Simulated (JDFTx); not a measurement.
# MnS (Fm-3m) in JDFTx: further runs, part 2 of 2

JDFTx 1.7.0 (patched build). Earlier steps stand in the parts before.

**11. Equation of state, PBEsol, collinear spin, ferromagnetic start, 17.31 Å³/atom (volume scaled by 0.98)**

The input, MnS.in:

```
lattice \
    0.0000000000     2.5870196075     2.5870196075 \
    2.5870196075     0.0000000000     2.5870196075 \
    2.5870196075     2.5870196075     0.0000000000
latt-scale 1.889726124626 1.889726124626 1.889726124626
coords-type Lattice
ion Mn     0.0000000000     0.0000000000     0.0000000000 1
ion S      0.5000000000     0.5000000000     0.5000000000 1

ion-species pseudo/Mn.upf
ion-species pseudo/S.upf
elec-cutoff 48 384
elec-ex-corr gga-PBEsol
kpoint-folding 7 7 7
elec-smearing Fermi 0.0018374661
elec-n-bands 19
spintype z-spin
initial-magnetic-moments Mn 4
elec-initial-magnetization 4 no
electronic-SCF nIterations 100 energyDiffThreshold 1e-09
electronic-minimize nIterations 30 energyDiffThreshold 1e-7
forces-output-coords Cartesian

dump-name run.$VAR
dump End Ecomponents EigStats BandEigs Kpoints Forces Stress ElecDensity Dtot
```

The run is started by

```bash
jdftx -c 1 -i MnS.in -o MnS.out
```

It converged, with:

```yaml
Free_energy: -3105.8923 eV
Pressure: -6.1 GPa
Band_gap_on_the_k_mesh: none (metal or under the smearing width)
Net_moment: 4.66 μB per cell
Absolute_moment: 4.66 μB per cell
Site_moments: Mn +4.42; S +0.20 μB
Loewdin_charges: Mn +0.99; S -0.83 e
```

Caveat: a cell with one magnetic atom can't hold antiferromagnetic order, which such compounds often take; semilocal functionals often make such compounds metallic where correlation or magnetic order opens a gap, which also shifts bond lengths.

**12. Equation of state, PBEsol, collinear spin, ferromagnetic start, 17.67 Å³/atom**

Changes to MnS.in since step 11:

```diff
@@ -1,5 +1,5 @@
 lattice \
-    0.0000000000     2.5870196075     2.5870196075 \
-    2.5870196075     0.0000000000     2.5870196075 \
-    2.5870196075     2.5870196075     0.0000000000
+    0.0000000000     2.6045000000     2.6045000000 \
+    2.6045000000     0.0000000000     2.6045000000 \
+    2.6045000000     2.6045000000     0.0000000000
 latt-scale 1.889726124626 1.889726124626 1.889726124626
```

Potentials or basis: PseudoDojo-SR-PBEsol-0.4.1-standard with smoothed tails.

The run is started by

```bash
jdftx -c 1 -i MnS.in -o MnS.out
```

The run converged. Its results:

```
Free energy            : -3105.8635 eV
Pressure               : -7.0 GPa
Band gap on the k mesh : none (metal or under the smearing width)
Net moment             : 4.70 μB per cell
Absolute moment        : 4.70 μB per cell
Site moments           : Mn +4.46; S +0.20 μB
Loewdin charges        : Mn +1.00; S -0.84 e
```

Caveat: a cell with one magnetic atom can't hold antiferromagnetic order, which such compounds often take; semilocal functionals often make such compounds metallic where correlation or magnetic order opens a gap, which also shifts bond lengths.

**13. Equation of state, PBEsol, collinear spin, ferromagnetic start, 18.02 Å³/atom (volume scaled by 1.02)**

Changes to MnS.in since step 12:

```diff
@@ -1,5 +1,5 @@
 lattice \
-    0.0000000000     2.6045000000     2.6045000000 \
-    2.6045000000     0.0000000000     2.6045000000 \
-    2.6045000000     2.6045000000     0.0000000000
+    0.0000000000     2.6217488470     2.6217488470 \
+    2.6217488470     0.0000000000     2.6217488470 \
+    2.6217488470     2.6217488470     0.0000000000
 latt-scale 1.889726124626 1.889726124626 1.889726124626
```

The run is started by

```bash
jdftx -c 1 -i MnS.in -o MnS.out
```

It converged, with:

```
Free energy            : -3105.8304 eV
Pressure               : -8.0 GPa
Band gap on the k mesh : none (metal or under the smearing width)
Net moment             : 4.73 μB per cell
Absolute moment        : 4.73 μB per cell
Site moments           : Mn +4.49; S +0.20 μB
Loewdin charges        : Mn +1.01; S -0.85 e
```

Caveat: a cell with one magnetic atom can't hold antiferromagnetic order, which such compounds often take; semilocal functionals often make such compounds metallic where correlation or magnetic order opens a gap, which also shifts bond lengths.

**14. Equation of state, PBEsol, collinear spin, ferromagnetic start, 18.37 Å³/atom (volume scaled by 1.04)**

Changes to MnS.in since step 13:

```diff
@@ -1,5 +1,5 @@
 lattice \
-    0.0000000000     2.6217488470     2.6217488470 \
-    2.6217488470     0.0000000000     2.6217488470 \
-    2.6217488470     2.6217488470     0.0000000000
+    0.0000000000     2.6387736672     2.6387736672 \
+    2.6387736672     0.0000000000     2.6387736672 \
+    2.6387736672     2.6387736672     0.0000000000
 latt-scale 1.889726124626 1.889726124626 1.889726124626
```

The run is started by

```bash
jdftx -c 1 -i MnS.in -o MnS.out
```

Hardware: 1 thread of Intel Xeon 6975P-C (Granite Rapids), shared host.

The run converged. Its results:

```
Free energy            : -3105.7932 eV
Pressure               : -8.8 GPa
Band gap on the k mesh : none (metal or under the smearing width)
Net moment             : 4.76 μB per cell
Absolute moment        : 4.76 μB per cell
Site moments           : Mn +4.52; S +0.20 μB
Loewdin charges        : Mn +1.02; S -0.87 e
```

Caveat: a cell with one magnetic atom can't hold antiferromagnetic order, which such compounds often take; semilocal functionals often make such compounds metallic where correlation or magnetic order opens a gap, which also shifts bond lengths.

**15. Equation of state, PBEsol, collinear spin, ferromagnetic start, 18.73 Å³/atom (volume scaled by 1.06)**

Changes to MnS.in since step 14:

```diff
@@ -1,5 +1,5 @@
 lattice \
-    0.0000000000     2.6387736672     2.6387736672 \
-    2.6387736672     0.0000000000     2.6387736672 \
-    2.6387736672     2.6387736672     0.0000000000
+    0.0000000000     2.6555815960     2.6555815960 \
+    2.6555815960     0.0000000000     2.6555815960 \
+    2.6555815960     2.6555815960     0.0000000000
 latt-scale 1.889726124626 1.889726124626 1.889726124626
```

Potentials or basis: PseudoDojo-SR-PBEsol-0.4.1-standard with smoothed tails.

The run is started by

```bash
jdftx -c 1 -i MnS.in -o MnS.out
```

The run converged. Its results:

```
Free energy            : -3105.7528 eV
Pressure               : -9.5 GPa
Band gap on the k mesh : none (metal or under the smearing width)
Net moment             : 4.79 μB per cell
Absolute moment        : 4.79 μB per cell
Site moments           : Mn +4.55; S +0.20 μB
Loewdin charges        : Mn +1.03; S -0.88 e
```

Caveat: a cell with one magnetic atom can't hold antiferromagnetic order, which such compounds often take; semilocal functionals often make such compounds metallic where correlation or magnetic order opens a gap, which also shifts bond lengths.

**16. Equation of state, PBEsol, collinear spin, ferromagnetic start**

No new run: the results of the series are fitted here.

Results:

```yaml
Equilibrium_volume: "15.66 Å³/atom (rough: see the caveat)"
Bulk_modulus: 70 GPa (rough)
```

Energy against volume, from the lowest point:
```
volume (Å³/atom)  energy (meV/atom)
          16.607               0.00
          16.961               9.62
          17.314              21.80
          17.667              36.18
          18.021              52.75
          18.374              71.35
          18.727              91.55
```

Caveat: the minimum lies near or beyond the end of the volumes run.

**17. Band structure, LDA, collinear spin, ferromagnetic start**

The input, bands.in:

```
include MnS.lattice
coords-type Lattice
include MnS.ionpos

ion-species pseudo/Mn.upf
ion-species pseudo/S.upf
elec-cutoff 48 384
elec-ex-corr lda-PW
elec-smearing Fermi 0.0018374661
elec-n-bands 19
spintype z-spin
initial-magnetic-moments Mn 4
elec-initial-magnetization 4.60429 yes
electronic-minimize nIterations 30 energyDiffThreshold 1e-06
davidson-band-ratio 1.3
forces-output-coords Cartesian
include path.kpoints
symmetries none
fix-electron-density run.$VAR

dump-name bands.$VAR
dump End Ecomponents EigStats BandEigs Kpoints Forces
```

The input, MnS.lattice:

```
lattice \
    0.0000000000     4.9217916916     4.9217916916 \
    4.9217916916     0.0000000000     4.9217916916 \
    4.9217916916     4.9217916916     0.0000000000
```

The input, MnS.ionpos:

```
ion Mn     0.0000000000     0.0000000000     0.0000000000 1
ion S      0.5000000000     0.5000000000     0.5000000000 1
```

The input, path.kpoints:

```
kpoint +0.0000000000 +0.0000000000 +0.0000000000 0.020000000000
kpoint +0.0714285714 +0.0000000000 +0.0714285714 0.020000000000
kpoint +0.1428571429 +0.0000000000 +0.1428571429 0.020000000000
kpoint +0.2142857143 +0.0000000000 +0.2142857143 0.020000000000
kpoint +0.2857142857 +0.0000000000 +0.2857142857 0.020000000000
kpoint +0.3571428571 +0.0000000000 +0.3571428571 0.020000000000
kpoint +0.4285714286 +0.0000000000 +0.4285714286 0.020000000000
kpoint +0.5000000000 +0.0000000000 +0.5000000000 0.020000000000
kpoint +0.5000000000 +0.0833333333 +0.5833333333 0.020000000000
kpoint +0.5000000000 +0.1666666667 +0.6666666667 0.020000000000
kpoint +0.5000000000 +0.2500000000 +0.7500000000 0.020000000000
kpoint +0.4375000000 +0.3125000000 +0.7500000000 0.020000000000
kpoint +0.3750000000 +0.3750000000 +0.7500000000 0.020000000000
kpoint +0.3281250000 +0.3281250000 +0.6562500000 0.020000000000
kpoint +0.2812500000 +0.2812500000 +0.5625000000 0.020000000000
kpoint +0.2343750000 +0.2343750000 +0.4687500000 0.020000000000
kpoint +0.1875000000 +0.1875000000 +0.3750000000 0.020000000000
kpoint +0.1406250000 +0.1406250000 +0.2812500000 0.020000000000
kpoint +0.0937500000 +0.0937500000 +0.1875000000 0.020000000000
kpoint +0.0468750000 +0.0468750000 +0.0937500000 0.020000000000
kpoint +0.0000000000 +0.0000000000 +0.0000000000 0.020000000000
kpoint +0.0833333333 +0.0833333333 +0.0833333333 0.020000000000
kpoint +0.1666666667 +0.1666666667 +0.1666666667 0.020000000000
kpoint +0.2500000000 +0.2500000000 +0.2500000000 0.020000000000
kpoint +0.3333333333 +0.3333333333 +0.3333333333 0.020000000000
kpoint +0.4166666667 +0.4166666667 +0.4166666667 0.020000000000
kpoint +0.5000000000 +0.5000000000 +0.5000000000 0.020000000000
kpoint +0.5250000000 +0.4500000000 +0.5250000000 0.020000000000
kpoint +0.5500000000 +0.4000000000 +0.5500000000 0.020000000000
kpoint +0.5750000000 +0.3500000000 +0.5750000000 0.020000000000
kpoint +0.6000000000 +0.3000000000 +0.6000000000 0.020000000000
kpoint +0.6250000000 +0.2500000000 +0.6250000000 0.020000000000
kpoint +0.5625000000 +0.2500000000 +0.6875000000 0.020000000000
kpoint +0.5000000000 +0.2500000000 +0.7500000000 0.020000000000
kpoint +0.5000000000 +0.2916666667 +0.7083333333 0.020000000000
kpoint +0.5000000000 +0.3333333333 +0.6666666667 0.020000000000
kpoint +0.5000000000 +0.3750000000 +0.6250000000 0.020000000000
kpoint +0.5000000000 +0.4166666667 +0.5833333333 0.020000000000
kpoint +0.5000000000 +0.4583333333 +0.5416666667 0.020000000000
kpoint +0.5000000000 +0.5000000000 +0.5000000000 0.020000000000
kpoint +0.4791666667 +0.4791666667 +0.5416666667 0.020000000000
kpoint +0.4583333333 +0.4583333333 +0.5833333333 0.020000000000
kpoint +0.4375000000 +0.4375000000 +0.6250000000 0.020000000000
kpoint +0.4166666667 +0.4166666667 +0.6666666667 0.020000000000
kpoint +0.3958333333 +0.3958333333 +0.7083333333 0.020000000000
kpoint +0.3750000000 +0.3750000000 +0.7500000000 0.020000000000
kpoint +0.6250000000 +0.2500000000 +0.6250000000 0.020000000000
kpoint +0.5833333333 +0.1666666667 +0.5833333333 0.020000000000
kpoint +0.5416666667 +0.0833333333 +0.5416666667 0.020000000000
kpoint +0.5000000000 +0.0000000000 +0.5000000000 0.020000000000
```

Potentials or basis: PseudoDojo-SR-LDA-0.4.1-standard with smoothed tails.

The run is started by

```bash
jdftx -c 1 -i bands.in -o bands.out
```

The log of the run:

```text
*************** JDFTx 1.7.0 (patched build) ***************

Input parsed successfully to the following command list (including defaults):
[... the input with its defaults ...]

---------- Initializing the Grid ----------
R =
[            0      4.92179      4.92179  ]
[      4.92179            0      4.92179  ]
[      4.92179      4.92179            0  ]
unit cell volume = 238.451
G =
[  -0.638303   0.638303   0.638303  ]
[   0.638303  -0.638303   0.638303  ]
[   0.638303   0.638303  -0.638303  ]
Minimum fftbox size, Smin = [  64  64  64  ]
Chosen fftbox size, S = [  64  64  64  ]

---------- Initializing tighter grid for wavefunction operations ----------
R =
[            0      4.92179      4.92179  ]
[      4.92179            0      4.92179  ]
[      4.92179      4.92179            0  ]
unit cell volume = 238.451
G =
[  -0.638303   0.638303   0.638303  ]
[   0.638303  -0.638303   0.638303  ]
[   0.638303   0.638303  -0.638303  ]
Minimum fftbox size, Smin = [  44  44  44  ]
Chosen fftbox size, S = [  48  48  48  ]

---------- Exchange Correlation functional ----------
Initalized Slater LDA exchange.
Initalized Perdew-Wang LDA correlation.

---------- Setting up pseudopotentials ----------
Width of ionic core gaussian charges (only for fluid interactions / plotting) set to 0

Reading pseudopotential file 'pseudo/Mn.upf':
  'Mn' pseudopotential, 'SLA  PW   NOGX NOGC' functional
  Generated using ONCVPSP code by D. R. Hamann
  15 valence electrons, 4 orbitals, 6 projectors, 1001 radial grid points, with lMax = 2
    3S    l: 0   occupation:  2.0   eigenvalue: -3.138661
    3P    l: 1   occupation:  6.0   eigenvalue: -2.002460
    3D    l: 2   occupation:  5.0   eigenvalue: -0.257579
    4S    l: 0   occupation:  2.0   eigenvalue: -0.194140
  Core radius for overlap checks: 1.55 bohrs.

Reading pseudopotential file 'pseudo/S.upf':
  'S' pseudopotential, 'SLA  PW   NOGX NOGC' functional
  Generated using ONCVPSP code by D. R. Hamann
  6 valence electrons, 2 orbitals, 6 projectors, 1001 radial grid points, with lMax = 2
    3S    l: 0   occupation:  2.0   eigenvalue: -0.635064
    3P    l: 1   occupation:  4.0   eigenvalue: -0.261175
  Core radius for overlap checks: 1.67 bohrs.

Initialized 2 species with 2 total atoms.

Folded 50 k-points by 1x1x1 to 50 k-points.

---------- Setting up k-points, bands, fillings ----------
No reducable k-points.
Computing the number of bands and number of electrons
Calculating initial fillings.
nElectrons:  21.000000   nBands: 19   nStates: 100

----- Setting up reduced wavefunction bases (one per k-point) -----
average nbasis = 3788.960 , ideal nbasis = 3787.525

---------- Setting up ewald sum ----------
Optimum gaussian width for ewald sums = 2.235393 bohr.
Real space sum over 1331 unit cells with max indices [  5  5  5  ]
Reciprocal space sum over 2197 terms with max indices [  6  6  6  ]

---------- Allocating electronic variables ----------
Reading n_up from file 'run.n_up' ... done
Reading n_dn from file 'run.n_dn' ... done
Initializing wave functions:  linear combination of atomic orbitals
Note: number of bands (19) exceeds available atomic orbitals (14)

----------- Band structure minimization -------------
Minimization will be done independently for each quantum number.

---- Minimization of quantum number:     0  [ +0.0000000 +0.0000000 +0.0000000 ]  0.020000000  spin +1 ----
BandDavidson: Iter:   0  Eband: -0.003002983140788
BandDavidson: Iter:   1  Eband: -0.017759517314984  dEband: -1.475653e-02
BandDavidson: Iter:   2  Eband: -0.019966084536896  dEband: -2.206567e-03
BandDavidson: Iter:   3  Eband: -0.020446279055226  dEband: -4.801945e-04
[... 1375 lines of inner loops ...]
BandDavidson: Iter:   9  Eband: +0.010253508075912  dEband: -1.735666e-06
BandDavidson: Iter:  10  Eband: +0.010252957410703  dEband: -5.506652e-07
BandDavidson: Converged (dEband<1.000000e-06)
	FillingsUpdate:  mu: +0.370917482  nElectrons: 21.000000  magneticMoment: [ Abs: 4.60432  Tot: +4.60429 ]
WARNING: these k-points are no uniform mesh, so that mu and the fillings of partly filled bands are only those of these points: take mu from the calculation that made the density or potential.

Dumping 'bands.eigStats' ...
	eMin: -2.604786 at state 20 ( [ +0.000000 +0.000000 +0.000000 ] spin 1 )
	HOMO: +0.376316 at state 16 ( [ +0.187500 +0.187500 +0.375000 ] spin 1 )
	mu  : +0.370917
	LUMO: +0.369858 at state 51 ( [ +0.071429 +0.000000 +0.071429 ] spin -1 )
	eMax: +0.897677 at state 56 ( [ +0.428571 +0.000000 +0.428571 ] spin -1 )
	HOMO-LUMO gap: -0.006458
	Optical gap  : +0.006556 at state 40 ( [ +0.479167 +0.479167 -0.458333 ] spin 1 )
Done!
[note: mu, HOMO and LUMO in a band run belong to the points of the path alone and aren't those of the crystal]
```

What came out:

| Quantity | Value |
| --- | --- |
| Band gap along the path | none (metal or under the smearing width) |

Levels at the corners of the path, in eV from the Fermi level:
Spin up:
```csv
point,band 11,band 12,band 13,band 14
Γ,-1.83,-1.83,-1.83,1.69
X,-2.54,-2.54,-2.09,0.87
W,-2.51,-2.28,-1.93,4.14
K,-2.37,-2.08,-1.30,2.53
Γ,-1.83,-1.83,-1.83,1.69
L,-2.31,0.51,0.51,2.78
U,-2.37,-2.08,-1.30,2.53
W,-2.51,-2.28,-1.93,4.14
L,-2.31,0.51,0.51,2.78
K,-2.37,-2.08,-1.30,2.53
U,-2.37,-2.08,-1.30,2.53
X,-2.54,-2.54,-2.09,0.87
```
Spin down:
| point | band 6 | band 7 | band 8 | band 9 | band 10 | band 11 |
| --- | --- | --- | --- | --- | --- | --- |
| Γ | -1.54 | -1.54 | -1.54 | 0.15 | 0.15 | 0.15 |
| X | -5.47 | -3.07 | -3.07 | -0.93 | 0.69 | 1.34 |
| W | -4.66 | -4.66 | -4.11 | 0.85 | 0.85 | 1.08 |
| K | -5.07 | -4.72 | -3.26 | 0.13 | 1.21 | 1.36 |
| Γ | -1.54 | -1.54 | -1.54 | 0.15 | 0.15 | 0.15 |
| L | -6.35 | -3.30 | -3.30 | 1.10 | 1.10 | 1.29 |
| U | -5.07 | -4.72 | -3.26 | 0.13 | 1.21 | 1.36 |
| W | -4.66 | -4.66 | -4.11 | 0.85 | 0.85 | 1.08 |
| L | -6.35 | -3.30 | -3.30 | 1.10 | 1.10 | 1.29 |
| K | -5.07 | -4.72 | -3.26 | 0.13 | 1.21 | 1.36 |
| U | -5.07 | -4.72 | -3.26 | 0.13 | 1.21 | 1.36 |
| X | -5.47 | -3.07 | -3.07 | -0.93 | 0.69 | 1.34 |

Caveat: semilocal functionals often make such compounds metallic where correlation or magnetic order opens a gap, which also shifts bond lengths.

**18. The reference run**

An earlier run on the cell as given: functional PBEsol; potentials or basis PseudoDojo-SR-PBEsol-0.4.1-standard with smoothed tails; cutoff 1306 eV; density cutoff 10449 eV; k mesh 9 × 9 × 9; occupations fermi-dirac, width 0.05 eV; collinear spin, ferromagnetic start; starting moments [4.0, 0.0] μB.

- Pressure: -6.7 GPa
- Band gap on the k mesh: none (metal or under the smearing width)
- Net moment: 4.72 μB per cell
- Absolute moment: 4.72 μB per cell
- Site moments: Mn +4.47; S +0.21 μB
- Loewdin charges: Mn +1.00; S -0.85 e
